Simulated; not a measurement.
Crystal: ZrTiN2.

```
Zr Ti N
1.0
     3.15874    0.00000    0.00000
     0.00000    3.15874    0.00000
     0.00000    0.00000    4.45966
Zr Ti N
1 1 2
Cartesian
  0.0000 0.0000 0.0000
  1.5794 1.5794 2.2298
  1.5794 1.5794 0.0000
  0.0000 0.0000 2.2298
```

The cell comes from a database or a generator and needn't be the stable form of this composition.

* Program: an electronic-structure code
* Task: single point
* Functional: PBE
* Potentials or basis: built-in PAW
* Cutoff: 420 eV (not typed: the program's choice for these potentials)
* k mesh: 8 × 8 × 6
* Occupations: fermi-dirac, width 0.05 eV
* Spin: no spin polarisation

On this cell: pressure -2.5 GPa; largest force under 0.003 eV/Å; band gap on the k mesh none (metal or under the smearing width).

The same run follows on a disturbed copy (atoms moved at random, drawn with an rms of 0.05 Å):

```
Zr Ti N
1.0
     3.15874    0.00000    0.00000
     0.00000    3.15874    0.00000
     0.00000    0.00000    4.45966
Zr Ti N
1 1 2
Direct
  0.99415 0.00377 0.00921
  0.50149 0.49707 0.49908
  0.50685 0.50231 0.99477
  0.01507 0.99389 0.51393
```

**Question.** What does the disturbed cell give?

**Answer.** The energy (extrapolated to zero smearing) moves by +11.6 meV/atom; pressure -2.3 GPa; largest force 0.695 eV/Å; band gap on the k mesh none (metal or under the smearing width).

Forces in eV/Å, atoms in the order of the input:
```
Zr   0.647 -0.178 -0.181
Ti   0.094  0.054  0.315
N   -0.428 -0.012  0.391
N   -0.313  0.137 -0.524
```

Stress tensor (GPa, compression positive):
```
-2.62 -0.08  0.08
-0.08 -2.56 -0.02
 0.08 -0.02 -1.71
```

Of two timed runs behind this (PBE single point; inputs of 4 atoms), the shorter took 1.8 s of wall time and the longer 6.3 s, on 2 threads of Arm Neoverse V2. Launch command: `dft run input.yaml --threads 2 --pin off --max-ram 5120MiB --backend cpu --events-out ev --progress --plain --runs-dir out`. The hosts were shared, and the program was a development build.
